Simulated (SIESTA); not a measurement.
CuO (Tenorite):

```xyz
4
Lattice="2.3447 -1.7134 0.0000 2.3447 1.7134 0.0000 -0.8606 0.0000 5.0594" Properties=species:S:1:pos:R:3 pbc="T T T"
Cu    0.7420   -0.8457    2.5297
Cu    1.1723    0.8457    0.0000
O     1.6421    0.2841    3.8133
O     2.0724   -0.2841    1.2836
```

Base run:

* Program: SIESTA 5.4.2
* Functional: PBEsol
* Potentials or basis: PseudoDojo 0.4 standard (PBEsol files)
* Basis: TZDP (energy shift 0.003 Ry; two zetas on semicore shells)
* Grid cutoff: 800 Ry
* Energy shift: 0.003 Ry
* k mesh: 10 × 10 × 5
* Occupations: fermi-dirac, width 0.05 eV
* Spin: no spin polarisation

Its results: band gap on the k mesh none (metal or under the smearing width); pressure -2.8 GPa; largest force 0.767 eV/Å.

The run is repeated on the same cell with these changes: basis from TZDP (energy shift 0.003 Ry; two zetas on semicore shells) to SZP (energy shift 0.003 Ry). What comes out?

Band gap on the k mesh none (metal or under the smearing width); pressure 0.7 GPa; largest force 0.837 eV/Å.

Caveats: short orbitals over semicore shells can move pressures by several GPa; the basis of atomic orbitals isn't converged, which shifts pressures, moduli and gaps; the run has no spin polarisation; semilocal functionals often make such compounds metallic where correlation or magnetic order opens a gap, which also shifts bond lengths.

Time and hardware: of two timed runs behind this (PBEsol band structure; inputs of 4 atoms), the shorter took 63 s of wall time and the longer 3.5 min, on one thread of AMD EPYC 7R43 (Zen 3). Launch command: `siesta CuO.fdf > CuO.out 2>&1`. The hosts were shared, so the times are rough.
